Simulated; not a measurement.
A plane-wave DFT run (scalar-relativistic PAW potentials unless the input names others): input and command.

```yaml
crystal:
  lattice:
    - [1.4743483024, 0.8512153893, 6.7290490349]
    - [-1.4743483024, 0.8512153893, 6.7290490349]
    - [0.0, -1.7024307785, 6.7290490349]
  atoms:
    - { symbol: Mo, position: [0.0, 0.0, 0.0], spin: 2.0 }
    - { symbol: S, position: [0.7563304588, 0.7563304588, 0.7563304588] }
    - { symbol: S, position: [0.2436695412, 0.2436695412, 0.2436695412] }
basis:
  ecutwfc: 420
kpoints:
  mp_grid: { grid: [18, 18, 18] }
hamiltonian:
  xc: pbe
  dispersion: d3bj
scf:
  occupations: { method: gaussian, width: 0.15 }
  max_iter: 75
output:
  forces: true
  eigenvalues: true
  stress: true
```

```bash
dft run input.yaml --threads 1 --pin off --max-ram 2560MiB --backend cpu --events-out ev --progress --plain --runs-dir out
```

Problem. Will this input run?

Solution. The program refuses it, because of a moment without spin polarisation (crystal.atoms[0].spin: not typed → 2.0). Without that key it is accepted.

Abridged log:
```
Error: inconsistent input (magnetization.spin_polarized): false but per-atom `spin:`, `per_species`, `initial_magnetization`, `magnetic_field`, or `spin_locking` is set
```